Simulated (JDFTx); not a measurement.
Crystal: CaHCl.

```
Ca Cl H
1.0
     3.85100    0.00000    0.00000
     0.00000    3.85100    0.00000
     0.00000    0.00000    6.86100
Ca Cl H
2 2 2
Direct
  0.50000 0.00000 0.85400
  0.00000 0.50000 0.14600
  0.50000 0.00000 0.30500
  0.00000 0.50000 0.69500
  0.50000 0.50000 0.00000
  0.00000 0.00000 0.00000
```

```yaml
Program: JDFTx 1.7.0 (patched build)
Task: relaxation of cell and atoms
Functional: PBEsol
Potentials_or_basis: PseudoDojo-SR-PBEsol-0.4.1-standard with smoothed tails
Cutoff: 980 eV
Density_cutoff: 7837 eV
k_mesh: 6 × 6 × 3
Occupations: fermi-dirac, width 0.05 eV
Spin: no spin polarisation
```

At the start: pressure 1.5 GPa; volume 16.96 Å³/atom.

Question: Where does the relaxation end?

Answer: Over 17 steps the energy falls by 80.1 meV/atom and the volume is 16.01 Å³/atom (-5.6 %); space group P4/nmm (No. 129, to 0.05 Å).

The path:
| step | energy change (eV) | largest force (eV/Å) | pressure (GPa) | volume (Å³) |
| --- | --- | --- | --- | --- |
| 1 | 0.0000 | 1.1029 | 1.54 | 101.75 |
| 2 | -0.0801 | 0.9139 | 0.94 | 102.17 |
| 3 | -0.1993 | 0.7042 | 0.28 | 102.10 |
| 4 | -0.3090 | 0.5431 | 0.04 | 101.12 |
| 5 | -0.3903 | 0.4148 | 0.10 | 99.72 |
| 6 | -0.4430 | 0.2571 | 0.07 | 98.59 |
| 7 | -0.4683 | 0.0999 | 0.05 | 97.54 |
| 8 | -0.4741 | 0.0058 | 0.01 | 96.99 |
| 9 | -0.4753 | 0.0274 | -0.04 | 97.02 |
| 10 | -0.4776 | 0.0290 | -0.08 | 96.86 |
| 11 | -0.4793 | 0.0692 | 0.18 | 95.81 |
| 12 | -0.4791 | 0.0739 | 0.23 | 95.73 |
| 13 | -0.4795 | 0.0597 | 0.19 | 95.79 |
| 14 | -0.4806 | 0.0045 | 0.00 | 96.06 |
| 15 | -0.4806 | 0.0003 | 0.00 | 96.06 |
| 16 | -0.4806 | 0.0014 | 0.00 | 96.07 |
| 17 | -0.4807 | 0.0024 | 0.00 | 96.09 |

Final structure:
```
Ca Cl H
1.0
     3.77459    0.00000    0.00000
     0.00000    3.77459    0.00000
     0.00000    0.00000    6.74410
Ca Cl H
2 2 2
Direct
  0.50000 0.00000 0.80617
  0.00000 0.50000 0.19383
  0.50000 0.00000 0.34819
  0.00000 0.50000 0.65181
  0.50000 0.50000 0.00000
  0.00000 0.00000 0.00000
```

The PBEsol cell relaxation behind this (6 atoms in its input) took 35 min on 2 threads of Arm Neoverse V1. Launch command: `jdftx -c 2 -i CaHCl.in -o CaHCl.out`. The host was shared with other jobs, which can slow a run.
